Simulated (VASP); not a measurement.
A run of VASP 6.6.1 is set up as follows.

Contents of INCAR:

```
ALGO = Normal ; EDIFF = 1E-6
EDIFFG = -0.01 ; ENCUT = 600
GGA = PE ; IBRION = 2
ISIF = 3 ; ISMEAR = 0
LASPH = True ; LCHARG = False
LREAL = False ; LWAVE = False
NELM = 80 ; NSW = 100
PREC = Accurate ; SIGMA = 0.1
```

KPOINTS

```
k-points
0
Gamma
  14 14 14
```

POSCAR

```
LaH3
1.0
    0.0000000000      2.7864794700      2.7864794700
    2.7864794700      0.0000000000      2.7864794700
    2.7864794700      2.7864794700      0.0000000000
La H
1 3
Direct
    0.0000000000      0.0000000000      0.0000000000
    0.5000000000      0.5000000000      0.5000000000
    0.7500000000      0.7500000000      0.7500000000
    0.2500000000      0.2500000000      0.2500000000
```

Potentials or basis: VASP PAW PBE potentials, release 64 (La, H).

The run is started by

```bash
$ cat potpaw_PBE.64/La/POTCAR potpaw_PBE.64/H/POTCAR > POTCAR
$ mpirun -np 1 vasp_std > vasp.out
```

Problem. Predict the relaxed cell.

Solution. a = 3.937 Å, b = 3.937 Å, c = 3.937 Å, α = 60.00°, β = 60.00°, γ = 60.00°.

Problem. What does it give for the space group after relaxing (to 0.05 Å)?

Solution. Fm-3m (No. 225).

Final structure:
```
CELL_PARAMETERS angstrom
0.00000 2.78359 2.78359
2.78359 0.00000 2.78359
2.78359 2.78359 0.00000
ATOMIC_POSITIONS crystal
La 0.00000 0.00000 0.00000
H 0.50000 0.50000 0.50000
H 0.75000 0.75000 0.75000
H 0.25000 0.25000 0.25000
```

The run has no spin-orbit coupling, so splittings on La are missing.

The PBE cell relaxation behind this (4 atoms in its input) needed 69 s (wall time) on one MPI rank of Intel Xeon Platinum 8488C (Sapphire Rapids). The host was shared, so the time is rough.
